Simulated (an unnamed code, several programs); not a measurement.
A 10-atom cell of Na3MoO3F3 started from a crystallographic database, relaxed with r2SCAN in the unnamed code (plane waves, PAW): it is trigonal, R3 (No. 146); a = 5.591 Å, c = 14.536 Å in the conventional setting, 13.12 Å³ an atom. Na is surrounded by 3 F at 2.32 Å and 3 O at 2.35 Å; Na is surrounded by 3 F at 2.26 Å and 3 O at 2.46 Å; Na is surrounded by 3 F at 2.25 Å and 3 O at 2.42 Å; Mo is surrounded by 3 O at 1.75 Å and 3 F at 2.12 Å; O is surrounded by 1 Mo at 1.75 Å and 3 Na at 2.35–2.46 Å; F is surrounded by 1 Mo at 2.12 Å and 3 Na at 2.25–2.32 Å. The cell was then scaled with its shape and fractional coordinates held, which makes it stiffer than a relaxed compression. No spin polarisation and no zero-point or thermal motion.

| V (Å³/atom) | E (meV/atom) |
| --- | --- |
| 12.329 | 19.29 |
| 12.723 | 4.58 |
| 13.116 | 0.00 |
| 13.903 | 15.43 |

Task: Pass a cubic E = c₀ + c₁u + c₂u² + c₃u³, with u = V − 13.018 Å³, through these points.

Result: c₀ = 0.28, c₁ = -5.642, c₂ = 29.175, c₃ = -3.9009 (meV and Å³).

Task: Where is the minimum, and what bulk modulus follows?

Result: dE/du = 0 at u = +0.099, so V₀ = 13.12 Å³. B = V₀ d²E/dV² = 13.12 × (2c₂ + 6c₃u) = 13.12 × 56.042 = 735 meV/Å³, and 1 meV/Å³ is 0.16022 GPa: 118 GPa. A third-order Birch-Murnaghan fit to all five points gives 13.12 Å³ and 117 GPa.

Task: Predict the energy and the pressure at the withheld volume, 13.510 Å³.

Result: With u = +0.492: E ≈ 4.10 meV and P = −dE/dV ≈ -3.24 GPa. The run gives 4.05 meV and, from its stress, -3.22 GPa.

Cost: 5 of the runs behind this (r2SCAN single point; inputs of 10 atoms) took 6.1 to 6.6 s of wall time each (median 6.4 s), on 2 threads of Intel Xeon Platinum 8488C (Sapphire Rapids). Launch command: `dft run input.yaml --threads 2 --pin off --max-ram 3686MiB --backend cpu --events-out ev --progress --plain --runs-dir out`. The hosts were shared, so the times are rough. The unnamed code was a development build.
